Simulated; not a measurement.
**Ca3V2O8, one structure, two calculations**

Cell: a Materials Project structure (computed, not necessarily an observed phase), atoms as given.

```cif
data_Ca3V2O8
_symmetry_space_group_name_H-M 'C2/m'
_symmetry_Int_Tables_number 12
_cell_length_a 9.7825
_cell_length_b 5.5850
_cell_length_c 7.1392
_cell_angle_alpha 90.000
_cell_angle_beta 117.078
_cell_angle_gamma 90.000
loop_
_atom_site_label
_atom_site_type_symbol
_atom_site_symmetry_multiplicity
_atom_site_Wyckoff_symbol
_atom_site_fract_x
_atom_site_fract_y
_atom_site_fract_z
Ca1 Ca 4 i 0.8051 0.0000 0.4092
Ca3 Ca 2 a 0.0000 0.0000 0.0000
V V 4 i 0.5940 0.0000 0.7858
O6 O 8 j 0.4813 0.2567 0.6947
O7 O 4 i 0.6782 0.0000 0.0553
O8 O 4 i 0.2638 0.0000 0.2986
```

One atom of each set is listed; the run and its k-mesh use a cell of 13 atoms with edges of 5.63, 5.63, 7.14 Å.

First run. The numbers come from a DFT calculation (PBE, plane waves and PAW, scalar-relativistic, 420 eV cutoff, Γ-centred 5×5×4 k-points, Fermi–Dirac smearing 0.02 eV).

```
site  V_zz (10²¹ V/m²)     η
 Ca1             -5.91  0.05
 Ca3             -4.85  0.03
   V              0.33  0.12
  O6             -1.83  0.52
  O7              1.36  0.12
  O8             -1.81  0.69
```

Second run. The same atoms and settings, except that the functional is r2SCAN and the cutoff is 500 eV.

**Question.** Given the first result, estimate the second.

**Answer.** 

```
site   V_zz     η  change of V_zz
 Ca1  -6.10  0.06           -0.19
 Ca3  -4.98  0.03           -0.13
   V   0.33  0.18            0.00
  O6  -2.00  0.65           -0.17
  O7   1.55  0.11           +0.19
  O8  -1.98  0.81           -0.17
```

The largest change of V_zz is on O7, from 1.36 to 1.55. In per cent, |V_zz| changes by +3 on Ca, +9 to +14 on O (all sites that start above 0.5).

For the first run: The largest force is 0.7 eV/Å, so the atoms aren't at the calculated equilibrium and relaxing them would move these values.
For the second run: At this cell the r2SCAN pressure is -7 GPa, so with r2SCAN the cell would shrink if it were relaxed. The entry's cell may itself be off. The largest force is 1.1 eV/Å, so the atoms aren't at the calculated equilibrium and relaxing them would move these values.

Time and hardware: of two timed runs behind this (inputs of 13 atoms), the shorter took 30 s of wall time and the longer 73 s, on one thread of Arm Neoverse V1. Launch command: `dft run input.yaml --threads 1 --pin off --max-ram 2560MiB --backend cpu --events-out ev --progress --plain --runs-dir out`. The hosts were shared with other jobs. The program was a development build.
